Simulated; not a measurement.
## A point defect in GaAs

Level of theory: DFT PBEsol, scalar-relativistic, plane waves, PAW. Settings: 420 eV cutoff, 3×3×3 k-mesh, Gaussian smearing of 0.02 eV, collinear spin in charge 0 alone.

Host crystal, relaxed:

```yaml
crystal:
  lattice:
    - [0.00000, 2.82898, 2.82898]
    - [2.82898, 0.00000, 2.82898]
    - [2.82898, 2.82898, 0.00000]
  atoms:
    - { symbol: Ga, position: [0.00000, 0.00000, 0.00000] }
    - { symbol: As, position: [0.75000, 0.75000, 0.75000] }
```

Supercell of 32 atoms, rows in host cell vectors: -1 -1 3; -1 -1 -1; 3 -1 -1. Atoms relax at the host's cell from a start displaced at random by 0.06 Å near the defect, so other minima may exist. The cell is small, so energies carry finite-size errors of tenths of an eV. The host's Kohn–Sham gap is 0.43 eV. Atoms are taken from and returned to the elements' standard states. Charged cells are corrected for image charges with the computed static dielectric tensor (mean 16.2) and aligned with the host's potential at far atoms (alignment terms reach 0.21 eV; the program doubts the alignment in some charges, where it is up to 0.21 eV). No band-filling term is added, and the Fermi level counts from the host's valence band top.

Starting moments were lost in some runs.

The defect is a foreign atom on a Ga site at (0.000, 0.000, 0.000) of the host cell.

```json
{"charge": "+1", "E_f at the valence band top (eV)": "0.53", "over the neutral state (eV)": "-0.92", "moment (μB)": "0.00", "largest move (Å)": "0.15", "atoms near the site": "4 As at 2.60 Å"}
{"charge": "0", "E_f at the valence band top (eV)": "1.45", "over the neutral state (eV)": "0.00", "moment (μB)": "0.00", "largest move (Å)": "0.16", "atoms near the site": "4 As at 2.61 Å"}
```

Among the charges computed the stable one is +1 at the valence band top and stays so across the gap. In charge 0 the extra carrier would gain by moving to a band edge of the host, so it isn't bound in the gap. In charge 0 the cell has partly filled bands: a level of the defect may be part filled, the carrier may sit in the host's bands, or levels may cross between the k points, so transitions that involve it are doubtful.

(1) Which element is it? Judge by the nearest distance in charge 0 and covalent radii.
A. Sn
B. Be
C. S
D. Hf
E. Sc

Answers

(1) A. The nearest neighbour is As at 2.61 Å, and the summed covalent radii with As are 2.15 Å for Be, 2.94 Å for Hf, 2.24 Å for S, 2.89 Å for Sc, 2.58 Å for Sn, so Sn fits best. Bonds can miss such sums by a tenth of an ångström or more.

Cost: 3 runs of about 120 core-minutes in all, on Intel Xeon Processor @ 2.70GHz (shared hosts).